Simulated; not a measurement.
Gd: the change of energy less free atoms and pressure with volume scale

Results calculated with an electronic-structure code, not measured. Periodic Kohn-Sham DFT of a crystal at fixed atoms, scaled to volume_scale times the given cell; pressure positive in compression, energy less spherical unpolarised free atoms, largest_vzz the field gradient of largest size among the nuclei.

The cell before it is scaled or strained (space group Im-3m, No. 229):
```
Gd
1.0
     -2.0250     2.0250     2.0250
      2.0250    -2.0250     2.0250
      2.0250     2.0250    -2.0250
Gd
1
Direct
  0.00000 0.00000 0.00000
```

Settings of every row: method all-electron LAPW; functional PBE; relativity scalar; k mesh 14x14x14; filling fermi-dirac; smearing width 0.08 eV; basis error target 0.5 meV/atom; nucleus gaussian.

Atom:
```
element  start moment (bohr magneton)
     Gd                             7
```

Limits: no spin-orbit coupling on heavy atoms; open f shell, the state may not be the lowest; with one magnetic atom in the cell only parallel moments are possible.

```
row  volume scale  V (Å³/atom)  energy less free atoms (eV/atom)  pressure (GPa)  cell moment (bohr magneton)
  1          0.95       31.554                          -14.0221           1.914                          7.6
  2         0.975       32.385                          -14.0295           0.988                        7.605
  3             1       33.215                                 ?               ?                            ?
  4         1.025       34.045                          -14.0313           -0.58                        7.616
  5          1.05       34.876                          -14.0266          -1.243                         7.62
```

Question: what energy less free atoms and pressure should row 3 give?

Worked fit of energy less free atoms. Take u = (V_r/V)^(2/3) − 1 with V_r = 33.215 Å³ an atom, which is twice the finite (Eulerian) strain; such expansions in the strain, on which the Birch-Murnaghan equation of state is built, carry the rest volume and the bulk modulus. The shown rows have u = 0.03479, 0.01701, -0.01632, -0.03201. Least squares give energy less free atoms = −14.0324 + 0.0478 × u + 7.144 × u² eV/atom; a straight line predicts inner rows, each left out in turn, worse (root mean square 0.0046 against 5.3e-05 eV/atom). All shown rows lie on it to the printed digit. The withheld row has u = 0, so the fit gives −14.0324 + 0.0478 × (0) + 7.144 × (0)² = -14.0324 eV/atom.

The calculation gave -14.0325 eV/atom. The fit lies 0.0001 eV/atom (0.96 % of the column's range) above it, one unit of the last digit.

Worked fit of pressure. Take u = (V_r/V)^(2/3) − 1 with V_r = 33.215 Å³ an atom, which is twice the finite (Eulerian) strain; such expansions in the strain, on which the Birch-Murnaghan equation of state is built, carry the rest volume and the bulk modulus. The shown rows have u = 0.03479, 0.01701, -0.01632, -0.03201. Least squares give pressure = 0.1605 + 46.985 × u + 98.15 × u² GPa; a straight line predicts inner rows, each left out in turn, worse (root mean square 0.063 against 0.00036 GPa). All shown rows lie on it to the printed digit. The withheld row has u = 0, so the fit gives 0.1605 + 46.985 × (0) + 98.15 × (0)² = 0.161 GPa.

The calculation gave 0.16 GPa. The fit lies 0.001 GPa (0.032 % of the column's range) above it, one unit of the last digit.

The other values of row 3: cell moment 7.611 bohr magneton.

Run times: 5 timed runs behind this needed 36 to 43 s of wall time each (median 37 s), on one thread (processor not recorded). The program was a development build.
